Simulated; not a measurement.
**BaClF: short molecular dynamics**

The task, for BaClF: follow short trajectories in a supercell.

Computed with an electronic-structure code (DFT PBE, scalar-relativistic, plane waves, PAW, unless a step's input says otherwise).

### 1 The structure to begin with

The structure is tetragonal, space group P4/nmm (No. 129). The conventional cell has a = 4.416 Å, b = 4.416 Å, c = 7.248 Å, α = 90.00°, β = 90.00°, γ = 90.00°. Ba (site symmetry 4mm) is surrounded by 4 F at 2.66 Å and 5 Cl at 3.22 to 3.30 Å. Cl (site symmetry 4mm) has 5 Ba at 3.22 to 3.30 Å as nearest neighbours. F (site symmetry -4m2) is surrounded by 4 Ba at 2.66 Å.

As a file:

```
Ba Cl F
1.0
     4.41580    0.00000    0.00000
     0.00000    4.41580    0.00000
     0.00000    0.00000    7.24800
Ba Cl F
2 2 2
Direct
  0.50000 0.00000 0.20445
  0.00000 0.50000 0.79555
  0.50000 0.00000 0.64910
  0.00000 0.50000 0.35090
  0.00000 0.00000 0.00000
  0.50000 0.50000 0.00000
```

Source of the structure: the Crystallography Open Database.

### 2 Probe: one point at the start

Contents of input.yaml:

```yaml
crystal:
  lattice:
    - [4.4158, 0.0, 0.0]
    - [0.0, 4.4158, 0.0]
    - [0.0, 0.0, 7.248]
  atoms:
    - { symbol: Ba, position: [0.5, 0.0, 0.20445] }
    - { symbol: Ba, position: [0.0, 0.5, 0.79555] }
    - { symbol: Cl, position: [0.5, 0.0, 0.6491] }
    - { symbol: Cl, position: [0.0, 0.5, 0.3509] }
    - { symbol: F, position: [0.0, 0.0, 0.0] }
    - { symbol: F, position: [0.5, 0.5, 0.0] }
basis:
  ecutwfc: 420
kpoints:
  mp_grid: { grid: [4, 4, 4] }
hamiltonian:
  xc: pbe
scf:
  occupations: { method: gaussian, width: 0.1 }
output:
  forces: true
  stress: true
  eigenvalues: true
```

Run with:

```
dft run input.yaml --threads 4 --pin off --max-ram 5120MiB --backend cpu --events-out ev --progress --plain --runs-dir out
```

The program printed (excerpt; [...] marks lines left out):

```text
Warning: RAYON_NUM_THREADS=4 ignored (pool sized by the plan → 4); use --threads N
[...]
Pseudopotentials: kind: paw
Pseudopotential: Ba, paw, valence charge 10, recommended cutoff 420 eV (normal), Ba.paw
Pseudopotential: Cl, paw, valence charge 7, recommended cutoff 420 eV (normal), Cl.paw
Pseudopotential: F, paw, valence charge 7, recommended cutoff 420 eV (normal), F.paw
Functional definition: PBE
[...]
Crystal: 6 atoms, lattice volume = 141.331 Å³
Basis set: ecut = 420 eV, 2777 PW (Γ), exchange–correlation on 60×60×100 points (8 copies of the dense FFT grid, shifted against one another)
Bands: 30, of which v1, the nominal top of the filled ones, is band 24 counted from 1 (23 counted from 0)
Symmetry: 16 space group operations
Space group: P4/nmm (ITA 129), of the structure as read, at distance tolerance 5.2e-5 Å
k-points: 18 of 64
[...]
SCF iter   1: F=—  HF=-15688.952454 eV  |F-HF|=—  |Δ(HF+E_count)|=         —  Δρ=9.49e-4  dr2=1.56e-3  ethr=1.77e-3  ⟨swp⟩=8.3  Hψ=2982  notcnv=0
[...]
SCF iter   7: F=-15688.954041 eV  HF=-15688.954041 eV  |F-HF|=2.40e-9  |Δ(HF+E_count)|=   6.47e-8  Δρ=1.25e-6  dr2=3.09e-9  ethr=2.08e-10  ⟨swp⟩=8.8  Hψ=2682  notcnv=0
[...]
SCF converged after 7 iterations
Free energy (F): -15688.954041 eV
[...]
E sigma→0 (E₀):  -15688.954041 eV
Fermi energy:    7.064372 eV
[...]
--- Forces (eV/Å), atoms counted from 1 ---
  atom   1  Ba     0.00000000     0.00000000     0.02861609
  atom   2  Ba     0.00000000     0.00000000    -0.02861609
  atom   3  Cl     0.00000000     0.00000000    -0.04561757
  atom   4  Cl     0.00000000     0.00000000     0.04561757
  atom   5  F      0.00000000     0.00000000    -0.00000000
  atom   6  F      0.00000000     0.00000000    -0.00000000
[...]
--- Stress (GPa, compression-positive) ---
        0.764933       0.000000       0.000000
        0.000000       0.764933       0.000000
        0.000000       0.000000       0.883226
  P = ⅓ Tr σ = 0.8044 GPa (8.044 kbar)
--- Band table (eV; the first three rows and the last of 18) ---
[...]
```

It took 1.3 s on 4 threads of an x86-64 CPU, shared host; peak memory 0.53 GiB.

No relaxation comes first: the listed cell is the starting point.

### 3 Reference: the perfect supercell

Contents of input.yaml:

```yaml
crystal:
  lattice:
    - [-4.4158, 4.4158, 0.0]
    - [0.0, 0.0, -7.248]
    - [-4.4158, -8.8316, 0.0]
  atoms:
    - { symbol: Ba, position: [0.0, 0.79555, 0.5] }
    - { symbol: Ba, position: [0.3333333333, 0.79555, 0.1666666667] }
    - { symbol: Ba, position: [0.6666666667, 0.79555, 0.8333333333] }
    - { symbol: Ba, position: [0.5, 0.20445, 0.5] }
    - { symbol: Ba, position: [0.8333333333, 0.20445, 0.1666666667] }
    - { symbol: Ba, position: [0.1666666667, 0.20445, 0.8333333333] }
    - { symbol: Cl, position: [0.0, 0.3509, 0.5] }
    - { symbol: Cl, position: [0.3333333333, 0.3509, 0.1666666667] }
    - { symbol: Cl, position: [0.6666666667, 0.3509, 0.8333333333] }
    - { symbol: Cl, position: [0.5, 0.6491, 0.5] }
    - { symbol: Cl, position: [0.8333333333, 0.6491, 0.1666666667] }
    - { symbol: Cl, position: [0.1666666667, 0.6491, 0.8333333333] }
    - { symbol: F, position: [0.3333333333, 0.0, 0.6666666667] }
    - { symbol: F, position: [0.6666666667, 0.0, 0.3333333333] }
    - { symbol: F, position: [0.0, 0.0, 0.0] }
    - { symbol: F, position: [0.1666666667, 0.0, 0.3333333333] }
    - { symbol: F, position: [0.5, 0.0, 0.0] }
    - { symbol: F, position: [0.8333333333, 0.0, 0.6666666667] }
  symmetry: { detect: false }
basis:
  ecutwfc: 420
kpoints:
  mp_grid: { grid: [2, 2, 2], shift: [0.5, 0.5, 0.5] }
hamiltonian:
  xc: pbe
scf:
  occupations: { method: gaussian, width: 0.1 }
output:
  forces: true
  stress: true
  eigenvalues: true
```

Run with:

```
dft run input.yaml --threads 4 --pin off --max-ram 5120MiB --backend cpu --events-out ev --progress --plain --runs-dir out
```

The program printed (excerpt; [...] marks lines left out):

```text
Warning: RAYON_NUM_THREADS=4 ignored (pool sized by the plan → 4); use --threads N
[...]
[... 5 set-up lines as earlier in the session ...]
[...]
Crystal: 18 atoms, lattice volume = 423.993 Å³
Basis set: ecut = 420 eV, 8305 PW (Γ), exchange–correlation on 90×100×144 points (8 copies of the dense FFT grid, shifted against one another)
Bands: 90, of which v1, the nominal top of the filled ones, is band 72 counted from 1 (71 counted from 0)
Symmetry: 1 space group operations
k-points: 4 of 8 (time reversal used)
[...]
SCF iter   1: F=—  HF=-47066.869538 eV  |F-HF|=—  |Δ(HF+E_count)|=         —  Δρ=1.09e-3  dr2=6.24e-3  ethr=1.77e-3  ⟨swp⟩=11.8  Hψ=2124  notcnv=0
[...]
SCF iter   8: F=-47066.874160 eV  HF=-47066.874160 eV  |F-HF|=1.99e-8  |Δ(HF+E_count)|=   3.70e-8  Δρ=2.54e-6  dr2=2.37e-8  ethr=6.94e-11  ⟨swp⟩=11.0  Hψ=1465  notcnv=0
[...]
SCF converged after 8 iterations
Free energy (F): -47066.874160 eV
[...]
E sigma→0 (E₀):  -47066.874160 eV
Fermi energy:    7.352125 eV
[...]
--- Forces (eV/Å), atoms counted from 1 ---
  atom   1  Ba    -0.00000409     0.00000673     0.03120795
  atom   2  Ba    -0.00000120    -0.00000467     0.03121052
  atom   3  Ba     0.00000485    -0.00000250     0.03121165
  atom   4  Ba     0.00000733    -0.00000382    -0.03120784
  atom   5  Ba    -0.00000430    -0.00000120    -0.03121003
  atom   6  Ba    -0.00000253     0.00000521    -0.03121071
  atom   7  Cl     0.00000033     0.00000018    -0.04600767
  atom   8  Cl    -0.00000014    -0.00000001    -0.04600796
[...]
--- Stress (GPa, compression-positive) ---
        0.773216      -0.006397      -0.000001
       -0.006397       0.772770      -0.000001
       -0.000001      -0.000001       0.825643
  P = ⅓ Tr σ = 0.7905 GPa (7.905 kbar)
--- Band table (eV) ---
[...]
```

It took 3.2 s on 4 threads of an x86-64 CPU, shared host; peak memory 1 GiB.

### 4 Dynamics at 450 K

30 steps of 4 fs with no thermostat (constant energy), velocities drawn for 450 K, at 1.01 times the reference volume.

input.yaml, as its differences from that of step 3:

```diff
@@ -2,5 +2,5 @@
   lattice:
-    - [-4.4158, 4.4158, 0.0]
-    - [0.0, 0.0, -7.248]
-    - [-4.4158, -8.8316, 0.0]
+    - [-4.4304705397, 4.4304705397, 0.0]
+    - [0.0, 0.0, -7.2720799111]
+    - [-4.4304705397, -8.8609410793, 0.0]
   atoms:
@@ -24,3 +24,2 @@
     - { symbol: F, position: [0.8333333333, 0.0, 0.6666666667] }
-  symmetry: { detect: false }
 basis:
@@ -32,3 +31,5 @@
 scf:
-  occupations: { method: gaussian, width: 0.1 }
+  occupations: { method: fermi_dirac, width: 0.0388 }
+  lower_state_search: "off"
+  convergence: { dr2_threshold: 1.0e-07 }
 output:
@@ -36,2 +37,8 @@
   stress: true
-  eigenvalues: true
+md:
+  timestep: 4.0
+  n_steps: 30
+  ensemble: nve
+  temperature: 450.0
+  initial_velocities: maxwell_boltzmann
+  seed: 4492
```

Run with:

```
dft run input.yaml --threads 4 --pin off --max-ram 5120MiB --backend cpu --events-out ev --progress --plain --runs-dir out
```

The program printed (excerpt; [...] marks lines left out):

```text
Warning: md: disabling space-group detection — thermal motion breaks the input geometry's symmetry, so no spatial operation reduces the k-mesh or symmetrises the density; time reversal is kept, so that k and −k are solved as one point where they differ and the mesh holds both, and exact [...]
Warning: output.stress: scf.convergence.dr2_threshold = 1e-7 eV (the SCF's general default) is looser than the 1.8e-9 eV advised for a printed stress (1e-10 eV for each atom of the cell: 18). What an SCF threshold leaves in a stress goes as its square root, and in the free energy as the [...]
Warning: RAYON_NUM_THREADS=4 ignored (pool sized by the plan → 4); use --threads N
[...]
[... 5 set-up lines as earlier in the session ...]
[...]
Crystal: 18 atoms, lattice volume = 428.232 Å³
[...]
md step    30: t =   120.00 fs  T =   267.2 K  F+E_penalty+E_count = -47066.48560090 eV  E_kin = 0.587128 eV  conserved = -47065.89847273 eV  P_inst = 0.7574 GPa  (6 SCF iters)
SCF converged after 6 iterations
Free energy (F): -47066.485601 eV
[...]
E sigma→0 (E₀):  -47066.485601 eV
Fermi energy:    7.285496 eV
[...]
--- Forces (eV/Å), atoms counted from 1 ---
  atom   1  Ba     0.39694103    -0.02011666    -0.19467971
  atom   2  Ba    -0.00302929    -0.17460165    -0.17205012
  atom   3  Ba    -0.14674949    -0.05466516    -0.02906512
  atom   4  Ba    -0.05381260     0.56269054     0.09518816
  atom   5  Ba    -0.32296944    -0.06315932    -0.05239540
  atom   6  Ba     0.31724126     0.19305089     0.23107576
  atom   7  Cl     0.06023712    -0.19491998    -0.24923849
  atom   8  Cl    -0.08055117    -0.05789035    -0.11489319
[...]
--- Stress (GPa, compression-positive) ---
        0.655072      -0.082286       0.113952
       -0.082286       0.554691      -0.316440
        0.113952      -0.316440       0.597181
  P = ⅓ Tr σ = 0.6023 GPa (6.023 kbar)
--- MD trajectory: 30 steps, t = 0.0 → 120.0 fs ---
  final state: T = 267.2 K   F+E_penalty+E_count = -47066.48560090 eV   E_kin = 0.587128 eV
  conserved energy: peak-to-peak 3.716e-3 eV (2.064e-4 eV/atom) over 120.0 fs
```

Wall time 65 s (4 threads of an x86-64 CPU, shared host); peak memory 1.1 GiB.

### 5 The trajectory in numbers

Step by step (energy changes from step 0; pressure with its kinetic part):

```tsv
time (fs)	T (K)	potential (meV/atom)	conserved (meV/atom)	pressure (GPa)
0.0	450	0.0	0.00	0.6
4.0	443	0.9	0.00	0.6
8.0	421	3.5	0.02	0.6
12.0	387	7.7	0.04	0.7
16.0	343	13.1	0.08	0.8
20.0	296	19.0	0.12	0.8
24.0	249	24.7	0.16	0.9
28.0	209	29.6	0.19	1.0
32.0	180	33.2	0.21	1.1
36.0	163	35.2	0.20	1.1
40.0	157	36.0	0.17	1.2
44.0	159	35.7	0.14	1.2
48.0	165	34.9	0.11	1.2
52.0	172	34.1	0.09	1.2
56.0	176	33.5	0.08	1.2
60.0	176	33.6	0.07	1.2
64.0	170	34.2	0.08	1.2
68.0	160	35.5	0.09	1.2
72.0	147	37.1	0.11	1.2
76.0	133	38.8	0.13	1.2
80.0	122	40.2	0.16	1.1
84.0	116	40.9	0.17	1.1
88.0	118	40.7	0.18	1.1
92.0	127	39.6	0.17	1.1
96.0	144	37.5	0.16	1.0
100.0	166	34.8	0.14	1.0
104.0	190	31.8	0.12	0.9
108.0	214	28.9	0.10	0.8
112.0	236	26.2	0.09	0.8
116.0	254	24.0	0.08	0.8
120.0	267	22.4	0.08	0.8
```

Positions and forces at chosen times:

```xyz
18
Lattice="-4.430 4.430 0.000 0.000 0.000 -7.272 -4.430 -8.861 0.000" Properties=species:S:1:pos:R:3:forces:R:3 pbc="T T T" time_fs=80.0 T_K=122
Ba   -2.288   -4.360   -5.767    0.163   -0.355   -0.253
Ba   -2.271    0.043   -5.675    0.189   -0.122   -0.626
Ba   -6.588   -4.432   -5.831   -0.252    0.366    0.712
Ba   -4.408   -2.342   -1.568   -0.236    0.582    0.427
Ba   -4.378    2.262   -1.455   -0.248   -0.279    0.190
Ba   -4.521   -6.746   -1.523    0.752    0.412    0.400
Cl   -2.238   -4.317   -2.573   -0.040   -0.107    0.091
Cl   -2.077    0.142   -2.702   -0.171   -0.232    0.600
Cl   -6.492   -4.580   -2.653   -0.251    0.015    0.180
Cl   -4.508   -1.839   -4.599    0.089   -0.503   -0.182
Cl   -4.562    2.106   -4.812    0.157    0.249    0.247
Cl   -4.219   -6.796   -4.610   -0.154    0.325   -0.065
F    -4.513   -4.426    0.089    0.537   -0.122   -0.324
F    -4.320   -0.048   -0.150   -0.181    0.293    0.029
F     0.079    0.120    0.137   -0.379   -0.434   -0.507
F    -2.304   -2.192    0.005    0.307    0.012   -0.076
F    -2.164    2.281    0.183   -0.164   -0.438   -0.590
F    -6.587   -2.296    0.001   -0.117    0.338   -0.253
18
Lattice="-4.430 4.430 0.000 0.000 0.000 -7.272 -4.430 -8.861 0.000" Properties=species:S:1:pos:R:3:forces:R:3 pbc="T T T" time_fs=120.0 T_K=267
Ba   -2.286   -4.369   -5.792    0.397   -0.020   -0.195
Ba   -2.272    0.042   -5.708   -0.003   -0.175   -0.172
Ba   -6.590   -4.399   -5.798   -0.147   -0.055   -0.029
Ba   -4.414   -2.311   -1.547   -0.054    0.563    0.095
Ba   -4.394    2.212   -1.454   -0.323   -0.063   -0.052
Ba   -4.453   -6.740   -1.507    0.317    0.193    0.231
Cl   -2.293   -4.320   -2.544    0.060   -0.195   -0.249
Cl   -2.125    0.065   -2.515   -0.081   -0.058   -0.115
Cl   -6.513   -4.608   -2.676   -0.152    0.125    0.260
Cl   -4.524   -1.967   -4.673    0.100   -0.336   -0.130
Cl   -4.486    2.242   -4.727    0.015   -0.087    0.119
Cl   -4.191   -6.713   -4.699   -0.289    0.188    0.103
F    -4.402   -4.474   -0.027   -0.187   -0.045    0.102
F    -4.550   -0.021   -0.152    0.223    0.046    0.314
F    -0.046    0.062    0.230    0.236   -0.057   -0.574
F    -2.199   -2.144   -0.090   -0.164   -0.043    0.321
F    -2.306    2.170    0.088    0.308    0.240   -0.104
F    -6.572   -2.205   -0.091   -0.259   -0.222    0.074
```

Pair distribution functions g(r) over the second half, up to half the cell's height:

```tsv
r (Å)	Ba-F
2.35	0.0
2.45	1.0
2.55	4.6
2.65	14.0
2.75	8.2
2.85	3.3
```

### 6 The last frame on a finer mesh

Contents of input.yaml:

```yaml
crystal:
  lattice:
    - [-4.4304705397, 4.4304705397, 0.0]
    - [0.0, 0.0, -7.2720799111]
    - [-4.4304705397, -8.8609410793, 0.0]
  atoms:
    - { symbol: Ba, position: [0.0152689482, 0.7964285194, 0.5006414189] }
    - { symbol: Ba, position: [0.3451151079, 0.7849487388, 0.1677764434] }
    - { symbol: Ba, position: [0.6606667456, 0.7973471046, 0.8268175364] }
    - { symbol: Ba, position: [0.4903291319, 0.2126658354, 0.5059761269] }
    - { symbol: Ba, position: [0.8275398167, 0.1999223683, 0.1641518972] }
    - { symbol: Ba, position: [0.1630283312, 0.2072394273, 0.8421215511] }
    - { symbol: Cl, position: [0.0199926738, 0.3498098081, 0.4975274595] }
    - { symbol: Cl, position: [0.3247069364, 0.3458745175, 0.1549970842] }
    - { symbol: Cl, position: [0.6332788561, 0.3679980729, 0.8366774947] }
    - { symbol: Cl, position: [0.5327355169, 0.6425548401, 0.4884022049] }
    - { symbol: Cl, position: [0.843714312, 0.6500721919, 0.1687852207] }
    - { symbol: Cl, position: [0.1255604092, 0.6462330432, 0.8204197563] }
    - { symbol: F, position: [0.3257984, 0.0037195678, 0.6677626531] }
    - { symbol: F, position: [0.6831324481, 0.0208621977, 0.3439174726] }
    - { symbol: F, position: [0.0114993549, 0.9683065027, 0.9988066271] }
    - { symbol: F, position: [0.1696143373, 0.0123846348, 0.3267842953] }
    - { symbol: F, position: [0.5102545253, 0.9879087581, 0.0102302767] }
    - { symbol: F, position: [0.8229595345, 0.0125409068, 0.6603269184] }
basis:
  ecutwfc: 420
kpoints:
  mp_grid: { grid: [4, 4, 4] }
hamiltonian:
  xc: pbe
scf:
  occupations: { method: fermi_dirac, width: 0.0388 }
output:
  forces: true
  stress: true
  eigenvalues: true
  populations: true
```

Run with:

```
dft run input.yaml --threads 4 --pin off --max-ram 5120MiB --backend cpu --events-out ev --progress --plain --runs-dir out
```

The program printed (excerpt; [...] marks lines left out):

```text
Warning: RAYON_NUM_THREADS=4 ignored (pool sized by the plan → 4); use --threads N
[...]
[... 5 set-up lines as earlier in the session ...]
[...]
Crystal: 18 atoms, lattice volume = 428.232 Å³
Basis set: ecut = 420 eV, 8369 PW (Γ), exchange–correlation on 90×100×144 points (8 copies of the dense FFT grid, shifted against one another)
Bands: 90, of which v1, the nominal top of the filled ones, is band 72 counted from 1 (71 counted from 0)
[... 1 set-up line as earlier in the session ...]
Space group: P1 (ITA 1), of the structure as read, at distance tolerance 7.5e-5 Å
k-points: 36 of 64 (time reversal used)
[...]
  atom   5  Ba    -0.32312906    -0.06408141    -0.05042856
  atom   6  Ba     0.31589882     0.19318456     0.23206630
  atom   7  Cl     0.05959158    -0.19355948    -0.24990668
  atom   8  Cl    -0.07921522    -0.05694534    -0.11443130
[...]
--- Stress (GPa, compression-positive) ---
        0.647794      -0.077873       0.114240
       -0.077873       0.548498      -0.317239
        0.114240      -0.317239       0.647023
  P = ⅓ Tr σ = 0.6144 GPa (6.144 kbar)
--- Band table (eV; the first three rows and the last of 36) ---
[...]
--- Löwdin populations: 18 sites ---
  site symbol       q [e]
     0     Ba      8.2772
     1     Ba      8.2757
     2     Ba      8.2717
     3     Ba      8.2718
     4     Ba      8.2731
     5     Ba      8.2774
     6     Cl      7.7239
     7     Cl      7.7219
     8     Cl      7.7223
     9     Cl      7.7221
    10     Cl      7.7237
    11     Cl      7.7226
    12      F      7.7858
    13      F      7.7843
    14      F      7.7846
    15      F      7.7849
    16      F      7.7855
    17      F      7.7852
  spilling = 0.009071 (of n_electrons = 144.000000)
```

Run time: 34 s. Hardware: 4 threads of an x86-64 CPU, shared host; peak memory 1.8 GiB.

By site:

```tsv
atom	Löwdin electrons
Ba1	8.28
Ba2	8.28
Ba3	8.27
Ba4	8.27
Ba5	8.27
Ba6	8.28
Cl7	7.72
Cl8	7.72
Cl9	7.72
Cl10	7.72
Cl11	7.72
Cl12	7.72
F13	7.79
F14	7.78
F15	7.78
F16	7.78
F17	7.79
F18	7.79
```

The Löwdin counts miss 1.31 of the 144 electrons, which the atomic orbitals do not span, so they are no charges.

Against the trajectory's mesh the free energy moves by +0.6 meV/atom and the forces by up to 0.005 eV/Å.

### 7 What came out

| quantity | value |
| --- | --- |
| mean temperature, second half (450 K run) | 171 K, spread 47 K |
| mean pressure, second half (450 K run) | 1.0 GPa |
| mean potential energy above the perfect cell (450 K run) | 33 meV/atom |
| mean square move, first to last frame (450 K run) | Ba 0.01, Cl 0.04, F 0.02 Å² |
| largest change of the conserved energy (450 K run) | 0.21 meV/atom |

What this shows: Over the second half of the 450 K run the temperature averages 171 K, with a standard deviation of 47 K; without a thermostat part of the starting kinetic energy has gone into potential energy. The conserved energy moves by 0.21 meV/atom, 0.4 % of the kinetic energy at the starting temperature, which is small. Among the stored frames no atom gets farther than 0.4 Å from its first place (drift of the whole removed), against a shortest distance of 2.67 Å, so within this short run the atoms stay near their sites. The time step is on the long side for these atoms. The coarse mesh of the trajectory leaves force errors of up to 0.01 eV/Å.

Hardware used for the timed runs behind this: 4 threads of Intel Xeon 6975P-C (Granite Rapids), where recorded. Some machines were shared with other jobs. The program was a development build.
